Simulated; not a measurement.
A 9-atom cell of Tl2SnCl6 started from a crystallographic database, relaxed with r2SCAN+rVV10. It is cubic, Fm-3m (No. 225); conventional cell a = 9.872 Å, 26.73 Å³ an atom. Tl has 12 Cl at 3.49 Å; Sn has 6 Cl at 2.44 Å; Cl has 1 Sn at 2.44 Å and 4 Tl at 3.49 Å.

4 runs of the program on this cell differ in the functional (and in the settings that go with it). Levels are in eV from each run's valence top; v1 is the last filled band, c1 the first empty one.

Run A, mean stress +1.2 GPa (compression positive):

| point | v4 | v3 | v2 | v1 | c1 | c2 |
| --- | --- | --- | --- | --- | --- | --- |
| Γ | -0.74 | -0.25 | -0.25 | -0.25 | 4.17 | 8.51 |
| X | -0.75 | -0.49 | -0.24 | 0.00 | 5.51 | 6.13 |
| U | -0.77 | -0.40 | -0.34 | -0.14 | 5.52 | 6.46 |
| L | -0.62 | -0.50 | -0.50 | -0.39 | 5.26 | 6.55 |

Run B, mean stress +2.6 GPa (compression positive):

| point | v4 | v3 | v2 | v1 | c1 | c2 |
| --- | --- | --- | --- | --- | --- | --- |
| Γ | -0.63 | -0.01 | -0.01 | -0.01 | 2.38 | 6.55 |
| X | -0.63 | -0.54 | -0.04 | 0.00 | 3.62 | 4.37 |
| U | -0.54 | -0.38 | -0.17 | -0.15 | 3.62 | 4.70 |
| L | -0.39 | -0.35 | -0.29 | -0.29 | 3.37 | 4.78 |

Run C, mean stress +1.3 GPa (compression positive):

| point | v4 | v3 | v2 | v1 | c1 | c2 |
| --- | --- | --- | --- | --- | --- | --- |
| Γ | -0.72 | -0.22 | -0.22 | -0.22 | 3.46 | 7.78 |
| X | -0.73 | -0.48 | -0.21 | 0.00 | 4.78 | 5.43 |
| U | -0.74 | -0.37 | -0.34 | -0.13 | 4.78 | 5.76 |
| L | -0.59 | -0.48 | -0.48 | -0.39 | 4.52 | 5.85 |

Run D, mean stress +0.9 GPa (compression positive):

| point | v4 | v3 | v2 | v1 | c1 | c2 |
| --- | --- | --- | --- | --- | --- | --- |
| Γ | -0.66 | -0.03 | -0.03 | -0.03 | 2.84 | 7.18 |
| X | -0.66 | -0.49 | -0.02 | 0.00 | 4.08 | 4.88 |
| U | -0.58 | -0.34 | -0.18 | -0.13 | 4.08 | 5.21 |
| L | -0.38 | -0.36 | -0.32 | -0.32 | 3.83 | 5.30 |

Problem. Match the runs to PBE, r2SCAN, HSE06, PBE0.

Solution. A is PBE0, B is PBE, C is HSE06, D is r2SCAN. In order of the gap: PBE 2.38, r2SCAN 2.84, HSE06 3.46, PBE0 4.17 eV.

Spin-unpolarised throughout; all numbers are computed.

Spin-orbit coupling is left out; in compounds of Pb, Bi, Tl or Hg it can lower a gap by up to about 1 eV, split its edges or invert the bands.

The program warns that its thresholds are loose for a hybrid's stress.

Time and hardware: 6 timed runs behind this (inputs of 9 atoms) took 6.2 s to 1.7 min of wall time each (median 40 s), on 2 threads of AMD EPYC 7R13 (Zen 3), plus one NVIDIA H100 GPU for 2 of the runs. Among them: PBE band structure, 6.2 s on 2 threads; r2SCAN single point, 7 s on 2 threads; r2SCAN+rVV10 relaxation, 67 s on 2 threads; PBE0 single point, 89 s on one NVIDIA H100 GPU, with 2 threads; HSE06 single point, 1.7 min on one NVIDIA H100 GPU, with 2 threads. Each time covers all that its run computed. The hosts were shared, and the program was a development build.
